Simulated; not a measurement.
# ZnNi under pressure

Level of theory: DFT r2SCAN, scalar-relativistic, plane waves, PAW. (500 eV cutoff, 14×14×14 k-mesh, Gaussian smearing of 0.10 eV, collinear spin)

The relaxed crystal:

```yaml
crystal:
  lattice:
    - [2.84981, 0.00000, 0.00000]
    - [0.00000, 2.84981, 0.00000]
    - [0.00000, 0.00000, 2.84981]
  atoms:
    - { symbol: Zn, position: [0.50000, 0.50000, 0.50000] }
    - { symbol: Ni, position: [0.00000, 0.00000, 0.00000] }
```

Cell and atoms are relaxed at each pressure within the symmetry of the start, at zero temperature, so transitions that lower the symmetry aren't seen. The k-mesh given is that at zero pressure and may differ at others. a, b and c are the lengths of the cell vectors above. ΔH is E + PV over the energy at zero pressure.

With moments and this functional the run may sit in a state above the lowest one. Starting moments were lost in some runs.

```tsv
P (GPa)	V (Å³/atom)	V/V0	a (Å)	b (Å)	c (Å)	ΔH (eV/atom)	moment (μB/cell)
-2	?	?	?	?	?	?	?
0	11.57	1.000	2.850	2.850	2.850	0.000	0.19
2	11.44	0.989	2.839	2.839	2.839	0.144	0.19
5	?	?	?	?	?	?	?
10	10.98	0.949	2.801	2.801	2.801	0.703	0.16
20	10.52	0.909	2.761	2.761	2.761	1.374	0.00
40	9.85	0.851	2.701	2.701	2.701	2.642	0.11
```

Problem. What stands in the row for -2 GPa?

Solution. V 11.72 Å³/atom; V/V0 1.012; a 2.862 Å; b 2.862 Å; c 2.862 Å; ΔH -0.145 eV/atom; moment 0.20 μB/cell.

Problem. What stands in the row for 5 GPa?

Solution. V 11.25 Å³/atom; V/V0 0.972; a 2.823 Å; b 2.823 Å; c 2.823 Å; ΔH 0.356 eV/atom; moment 0.18 μB/cell.

Time and hardware: 7 of the runs behind this (inputs of 2 atoms) took 76 s to 2.1 min of wall time each (median 1.8 min), on one thread of Arm Neoverse V1. Of these: r2SCAN cell relaxation, 76 s. Launch command: `dft run input.yaml --threads 1 --pin off --max-ram 2560MiB --backend cpu --events-out ev --progress --plain --runs-dir out`. The hosts were shared with other jobs. The program was a development build.
